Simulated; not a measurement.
# TlCrTe2: the effect of starting spin order

The system is TlCrTe2.

```xyz
4
Lattice="4.1098 0.0000 0.0000 -2.0549 3.5592 0.0000 0.0000 0.0000 7.9489" Properties=species:S:1:pos:R:3 pbc="T T T"
Tl    0.0000    0.0000    0.0000
Te    0.0000    2.3728    2.5174
Te    2.0549    1.1864    5.4315
Cr    0.0000    0.0000    3.9744
```

The cell comes from a database or a generator and needn't be the stable form of this composition.

Alike in all runs:

| Property | Result |
| --- | --- |
| Program | unnamed code |
| Task | single point |
| Functional | PBE |
| Potentials or basis | built-in PAW |
| Cutoff | 420 eV (not typed: the program's choice for these potentials) |
| k mesh | 8 × 8 × 4 |
| Occupations | fermi-dirac, width 0.05 eV |

**Question.** One run gave: energy over the lowest run 365.8 meV/atom; pressure -3.7 GPa; largest force 0.58 eV/Å; final net moment 0.00 μB; final largest site moment 0.00 μB. Which starting spin order did it use?
A. spin off
B. fm
C. random

**Answer.** A.

```tsv
starting spin order	spin	starting moments	energy over the lowest run (meV/atom)	pressure (GPa)	largest force (eV/Å)	final net moment (μB)	final largest site moment (μB)
spin off	no spin polarisation	-	365.8	-3.7	0.58	0.00	0.00
fm	collinear spin, ferromagnetic start	[0.0, 0.0, 0.0, 3.0] μB	0.0	-0.1	0.18	3.04	3.11
random	collinear spin, random start	[0.0, 0.0, 0.0, -2.07] μB	0.0	-0.1	0.18	-3.04	3.11
```

Caveats: a cell with one magnetic atom can't hold antiferromagnetic order, which such compounds often take (some runs).

Time and hardware: 3 timed runs behind this (PBE single point; inputs of 4 atoms) took 2.3 to 6.8 s of wall time each, on 2 threads of Intel Xeon 6975P-C (Granite Rapids). Launch command: `dft run input.yaml --threads 2 --pin off --max-ram 5632MiB --backend cpu --events-out ev --progress --plain --runs-dir out`. The hosts were shared, and the program was a development build.
